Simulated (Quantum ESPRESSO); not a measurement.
# B2Ru (Pmmn) in Quantum ESPRESSO: equation of state

How stiff is B2Ru in PBEsol, and what volume does it want? The cell is scaled to several volumes.

Program: Quantum ESPRESSO 7.5. These are calculated values, not measurements. Logs are shortened: lines on timing, memory, paths and dates and some standing lists are left out, and cuts for length are marked.

## Step 1: Starting point

Symmetry: Pmmn, No. 59, orthorhombic system. Conventional cell: a = 2.865 Å, b = 4.645 Å, c = 4.045 Å, α = 90.00°, β = 90.00°, γ = 90.00°. Ru (site symmetry mm2) has 8 B at 2.16 to 2.25 Å as nearest neighbours. B (site symmetry m) has 3 B at 1.77 to 1.90 Å as nearest neighbours.

## Step 2: Single point, PBEsol, 8.43 Å³/atom

Contents of pw.in:

```
&CONTROL
  calculation = 'scf'
  prefix = 'pwscf'
  outdir = './tmp'
  pseudo_dir = './pseudo'
  tstress = .true.
  disk_io = 'nowf'
/
&SYSTEM
  ibrav = 0
  nat = 6
  ntyp = 2
  ecutwfc = 45
  ecutrho = 360
  nbnd = 31
  occupations = 'smearing'
  smearing = 'fd'
  degauss = 0.00367493
/
&ELECTRONS
  conv_thr = 1.2d-09
  electron_maxstep = 120
  mixing_beta = 0.5
/
ATOMIC_SPECIES
Ru   101.0700 ru_pbesol_v1.2.uspp.F.UPF
B     10.8100 b_pbesol_v1.4.uspp.F.UPF
CELL_PARAMETERS angstrom
   2.8065142015    0.0000000000    0.0000000000
   0.0000000000    4.5501774750    0.0000000000
   0.0000000000    0.0000000000    3.9624258098
ATOMIC_POSITIONS crystal
Ru     0.5000000000    0.5000000000    0.1508000000
Ru     0.0000000000    0.0000000000    0.8492000000
B      0.5000000000    0.6910000000    0.6390000000
B      0.5000000000    0.3090000000    0.6390000000
B      0.0000000000    0.1910000000    0.3610000000
B      0.0000000000    0.8090000000    0.3610000000
K_POINTS automatic
9 6 7 0 0 0
```

Potentials or basis: GBRV 1.5 PBEsol.

Command:

```bash
> OMP_NUM_THREADS=1 mpirun -n 2 pw.x -nk 2 -in pw.in > pw.out
```

pw.out:

```text
This program is part of the open-source Quantum ESPRESSO suite
     for quantum simulation of materials; please cite
         "P. Giannozzi et al., J. Phys.:Condens. Matter 21 395502 (2009);
         "P. Giannozzi et al., J. Phys.:Condens. Matter 29 465901 (2017);
         "P. Giannozzi et al., J. Chem. Phys. 152 154105 (2020);
     in publications or presentations arising from this work. More details at

     Message from routine setup:
     using ibrav=0 with symmetry is DISCOURAGED, use correct ibrav instead

     K-points division:     npool     =       2
     Subspace diagonalization in iterative solution of the eigenvalue problem:
     a serial algorithm will be used

     G-vector sticks info
     --------------------
     sticks:   dense  smooth     PW     G-vecs:    dense   smooth      PW
     Sum        1307     659    205                39335    13969    2373

     Using Slab Decomposition

     bravais-lattice index     =            0
     lattice parameter (alat)  =       5.3035  a.u.
     unit-cell volume          =     341.4706 (a.u.)^3
     number of atoms/cell      =            6
     number of atomic types    =            2
     number of electrons       =        44.00
     number of Kohn-Sham states=           31
     kinetic-energy cutoff     =      45.0000  Ry
     charge density cutoff     =     360.0000  Ry
     scf convergence threshold =      1.2E-09
     mixing beta               =       0.5000
     number of iterations used =            8  plain     mixing
     Exchange-correlation= SLA  PW   PSX  PSC
                           (   1   4  10   8   0   0   0)

     celldm(1)=   5.303543  celldm(2)=   0.000000  celldm(3)=   0.000000
     celldm(4)=   0.000000  celldm(5)=   0.000000  celldm(6)=   0.000000

     crystal axes: (cart. coord. in units of alat)
               a(1) = (   1.000000   0.000000   0.000000 )
               a(2) = (   0.000000   1.621291   0.000000 )
               a(3) = (   0.000000   0.000000   1.411867 )

     reciprocal axes: (cart. coord. in units 2 pi/alat)
               b(1) = (  1.000000  0.000000  0.000000 )
               b(2) = (  0.000000  0.616792  0.000000 )
               b(3) = (  0.000000  0.000000  0.708282 )

     PseudoPot. # 1 for Ru read from file:
     ru_pbesol_v1.2.uspp.F.UPF
     Pseudo is Ultrasoft + core correction, Zval = 16.0
     Generated by new atomic code, or converted to UPF format
     Using radial grid of  967 points,  6 beta functions with:
                l(1) =   0
                l(2) =   0
                l(3) =   1
                l(4) =   1
                l(5) =   2
                l(6) =   2
     Q(r) pseudized with  8 coefficients,  rinner =    1.300   1.300   1.300
                                                       1.300   1.300

     PseudoPot. # 2 for B  read from file:
     b_pbesol_v1.4.uspp.F.UPF
     Pseudo is Ultrasoft + core correction, Zval =  3.0
     Generated by new atomic code, or converted to UPF format
     Using radial grid of  781 points,  4 beta functions with:
                l(1) =   0
                l(2) =   0
                l(3) =   1
                l(4) =   1
     Q(r) pseudized with  8 coefficients,  rinner =    1.100   1.100   1.100

     atomic species   valence    mass     pseudopotential
     Ru               16.00   101.07000     Ru( 1.00)
     B                 3.00    10.81000     B ( 1.00)

      8 Sym. Ops., with inversion, found ( 4 have fractional translation)

   Cartesian axes

     site n.     atom                  positions (alat units)
         1        Ru     tau(   1) = (   0.5000000   0.8106457   0.2129096  )
         2        Ru     tau(   2) = (   0.0000000   0.0000000   1.1989578  )
         3        B      tau(   3) = (   0.5000000   1.1203124   0.9021832  )
         4        B      tau(   4) = (   0.5000000   0.5009791   0.9021832  )
         5        B      tau(   5) = (   0.0000000   0.3096667   0.5096841  )
         6        B      tau(   6) = (   0.0000000   1.3116248   0.5096841  )

     number of k points=    80  Fermi-Dirac smearing, width (Ry)=  0.0037
                       cart. coord. in units 2pi/alat
        k(    1) = (   0.0000000   0.0000000   0.0000000), wk =   0.0052910
        k(    2) = (   0.0000000   0.0000000   0.1011831), wk =   0.0105820
        k(    3) = (   0.0000000   0.0000000   0.2023662), wk =   0.0105820
        k(    4) = (   0.0000000   0.0000000   0.3035494), wk =   0.0105820
        k(    5) = (   0.0000000   0.1027987   0.0000000), wk =   0.0105820
        k(    6) = (   0.0000000   0.1027987   0.1011831), wk =   0.0211640
[... 72 lines left out ...]
        k(   79) = (   0.4444444  -0.3083961   0.2023662), wk =   0.0211640
        k(   80) = (   0.4444444  -0.3083961   0.3035494), wk =   0.0211640

     Dense  grid:    39335 G-vectors     FFT dimensions: (  36,  54,  45)

     Smooth grid:    13969 G-vectors     FFT dimensions: (  24,  40,  32)

     Initial potential from superposition of free atoms

     starting charge      41.9988, renormalised to      44.0000

     negative rho (up, down):  1.425E-01 0.000E+00
     Starting wfcs are   42 randomized atomic wfcs

     Self-consistent Calculation

     iteration #  1     ecut=    45.00 Ry     beta= 0.50
     Davidson diagonalization with overlap
     ethr =  1.00E-02,  avg # of iterations =  2.5

     negative rho (up, down):  1.459E-01 0.000E+00

     total energy              =    -411.18076083 Ry
     estimated scf accuracy    <       6.29299816 Ry

     iteration #  2     ecut=    45.00 Ry     beta= 0.50
     Davidson diagonalization with overlap
     ethr =  1.00E-02,  avg # of iterations =  2.3
[... 78 lines left out ...]
     iteration # 11     ecut=    45.00 Ry     beta= 0.50
     Davidson diagonalization with overlap
     ethr =  1.09E-11,  avg # of iterations =  1.4

     negative rho (up, down):  1.450E-01 0.000E+00

     End of self-consistent calculation

          k = 0.0000 0.0000 0.0000 (  1743 PWs)   bands (ev):

   -54.5728 -54.5311 -24.9057 -24.8566 -24.7105 -24.4132 -24.3531 -24.2710
     4.5656   8.5533   9.8994  11.9323  12.2861  13.5343  14.3287  14.7909
    14.8826  15.7094  15.8372  16.6755  17.1832  17.8859  19.0184  21.0221
    23.2023  23.6633  23.7967  24.4174  25.2373  26.7390  27.0696

          k = 0.0000 0.0000 0.1012 (  1744 PWs)   bands (ev):

   -54.5726 -54.5312 -24.9055 -24.8606 -24.7089 -24.4150 -24.3523 -24.2715
     4.7488   8.7446   9.7257  11.6382  12.3420  13.9603  14.3570  14.4063
    14.9936  15.3733  15.6275  16.8048  17.2283  17.7059  19.5037  20.6192
    23.3406  23.3862  23.6300  24.0281  25.2931  26.7314  26.9088
[... 540 lines left out ...]
          k = 0.4444-0.3084 0.3035 (  1738 PWs)   bands (ev):

   -54.5176 -54.5176 -24.8510 -24.8510 -24.7319 -24.7319 -24.4734 -24.4734
     8.9774   8.9774  10.1166  10.1166  12.1258  12.1258  14.4194  14.4194
    15.0070  15.0070  16.1632  16.1632  16.3773  16.3773  19.8562  19.8562
    20.7043  20.7043  25.2811  25.2811  26.0201  26.0201  29.1235

     the Fermi energy is    19.0791 ev

!    total energy              =    -414.05440737 Ry
     estimated scf accuracy    <          1.6E-11 Ry
     smearing contrib. (-TS)   =      -0.00082090 Ry
     internal energy E=F+TS    =    -414.05358647 Ry

     The total energy is F=E-TS. E is the sum of the following terms:
     one-electron contribution =    -103.05117210 Ry
     hartree contribution      =      79.90236596 Ry
     xc contribution           =     -63.79644838 Ry
     ewald contribution        =    -327.10833196 Ry

     convergence has been achieved in  11 iterations

     Computing stress (Cartesian axis) and pressure

     negative rho (up, down):  1.450E-01 0.000E+00
          total   stress  (Ry/bohr**3)                   (kbar)     P=      162.73
   0.00073741   0.00000000   0.00000000          108.48        0.00        0.00
   0.00000000   0.00123242   0.00000000            0.00      181.30        0.00
   0.00000000   0.00000000   0.00134889            0.00        0.00      198.43

=------------------------------------------------------------------------------=
   JOB DONE.
=------------------------------------------------------------------------------=
```

Run time: 57 s. Hardware: 2 MPI ranks of Intel Xeon Platinum 8259CL at 2.50GHz (Skylake/Cascade Lake), shared host; peak memory 0.32 GiB.

What came out:

```
Free energy            : -5633.4972 eV
Pressure               : 16.3 GPa
Band gap on the k mesh : none (metal or under the smearing width)
```

## Step 3: Single point, PBEsol, 8.61 Å³/atom

Edit pw.in of step 2 so:

```diff
@@ -28,5 +28,5 @@
 CELL_PARAMETERS angstrom
-   2.8065142015    0.0000000000    0.0000000000
-   0.0000000000    4.5501774750    0.0000000000
-   0.0000000000    0.0000000000    3.9624258098
+   2.8262790372    0.0000000000    0.0000000000
+   0.0000000000    4.5822220341    0.0000000000
+   0.0000000000    0.0000000000    3.9903311363
 ATOMIC_POSITIONS crystal
```

Potentials or basis: GBRV 1.5 PBEsol.

Command:

```bash
> OMP_NUM_THREADS=1 mpirun -n 2 pw.x -nk 2 -in pw.in > pw.out
```

Wall time 69 s (2 MPI ranks of Intel Xeon Platinum 8259CL at 2.50GHz (Skylake/Cascade Lake), shared host); peak memory 0.32 GiB.

The run converged. Its results:

```yaml
Free_energy: -5633.5806 eV
Pressure: 8.5 GPa
Band_gap_on_the_k_mesh: none (metal or under the smearing width)
```

## Step 4: Single point, PBEsol, 8.79 Å³/atom

Edit pw.in of step 3 so:

```diff
@@ -28,5 +28,5 @@
 CELL_PARAMETERS angstrom
-   2.8262790372    0.0000000000    0.0000000000
-   0.0000000000    4.5822220341    0.0000000000
-   0.0000000000    0.0000000000    3.9903311363
+   2.8457712327    0.0000000000    0.0000000000
+   0.0000000000    4.6138245640    0.0000000000
+   0.0000000000    0.0000000000    4.0178515310
 ATOMIC_POSITIONS crystal
```

Command:

```bash
> OMP_NUM_THREADS=1 mpirun -n 2 pw.x -nk 2 -in pw.in > pw.out
```

Wall time 73 s (2 MPI ranks of Intel Xeon Platinum 8259CL at 2.50GHz (Skylake/Cascade Lake), shared host); peak memory 0.34 GiB.

Results (log left out):

| Quantity | Value |
| --- | --- |
| Free energy | -5633.6141 eV |
| Pressure | 1.5 GPa |
| Band gap on the k mesh | none (metal or under the smearing width) |

(Part 1 of 2 ends here.)
